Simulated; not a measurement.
Wires are cut from relaxed bulk ZrO2 (Fm-3m, not its usual structure, 11.16 Å³/atom, gap on the mesh 3.32 eV); atoms and period are relaxed, and energies count from that bulk.

These are results of DFT PBE, scalar-relativistic, plane waves, PAW, not measurements.

Cutoff 420 eV, Gaussian smearing of 0.05 eV, energies at zero smearing, symmetry of each start kept, no spin polarisation.

```json
{"start": "[111] wire, 18 host atoms a period*", "atoms": "18", "k mesh": "1×1×4", "excess energy (eV per host atom)": "0.579", "line energy (eV/Å)": "1.493", "period (Å)": "6.985", "gap on the mesh (eV)": "3.51"}
{"start": "[111] wire, 24 host atoms a period", "atoms": "24", "k mesh": "1×1×4", "excess energy (eV per host atom)": "0.583", "line energy (eV/Å)": "1.735", "period (Å)": "8.063", "gap on the mesh (eV)": "3.40"}
```

* ends far from its start.

Each run keeps its start's symmetry and one magnetic start, so lower states can exist.

Cost: 2 runs of about 97 core-minutes in all, on AMD EPYC (Zen 3) (shared hosts).